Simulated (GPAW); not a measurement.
Here is a GPAW 26.7.0 calculation.

run.py

```python
from ase.eos import EquationOfState
from ase.io import Trajectory, read
from ase.units import GPa
from gpaw import GPAW, PW

atoms = read('POSCAR')

traj = Trajectory('eos.traj', 'w')
volumes, energies = [], []
for x in [0.94, 0.96, 0.98, 1.0, 1.02, 1.04, 1.06]:
    a = atoms.copy()
    a.set_cell(atoms.cell * x**(1 / 3), scale_atoms=True)
    calc = GPAW(mode=PW(600),
                xc='PBE',
                kpts={'size': (8, 8, 7), 'gamma': True},
                occupations={'name': 'fermi-dirac', 'width': 0.05},
                nbands=21,
                convergence={'density': 1e-05, 'energy': 1e-05},
                maxiter=150,
                txt=f'eos-{x:.2f}.txt')
    a.calc = calc
    energies.append(a.get_potential_energy(force_consistent=True))
    volumes.append(a.get_volume())
    p = -a.get_stress()[:3].mean() / GPa
    calc.write(f'eos-{x:.2f}.gpw')
    traj.write(a)
    print(f'{x:.2f} {volumes[-1]:10.4f} A^3 {energies[-1]:14.6f} eV {p:9.3f} GPa', flush=True)

v0, e0, B = EquationOfState(volumes, energies, eos='birchmurnaghan').fit()
print(f'V0 = {v0:.4f} A^3, E0 = {e0:.6f} eV, B0 = {B / GPa:.2f} GPa')
```

Contents of POSCAR:

```
YSi2
1.0
    3.8500000000      0.0000000000      0.0000000000
   -1.9250000000      3.3341978046      0.0000000000
    0.0000000000      0.0000000000      4.1400000000
Y Si
1 2
Direct
    0.0000000000      0.0000000000      0.0000000000
    0.6666666667      0.3333333333      0.5000000000
    0.3333333333      0.6666666667      0.5000000000
```

Potentials or basis: GPAW PAW data sets (gpaw-data 1.2.1), pw.

The run is started by

```console
$ OMP_NUM_THREADS=1 python run.py
```

(1) Predict the bulk modulus at fixed shape and positions.

(2) Predict the equilibrium volume.

Answers

(1) 88 GPa (rough).

(2) 19.52 Å³/atom (rough: see the caveat).

Caveat: the minimum lies near or beyond the end of the volumes run; the cell was scaled at fixed shape and fractional positions, which overstates the stiffness of a crystal with free parameters, most of all of layers and chains.

A run of the PBE equation of state behind this (3 atoms in its input) took 2.5 min of wall time on one thread of Arm Neoverse V2. The host was shared with other jobs, which can slow a run.
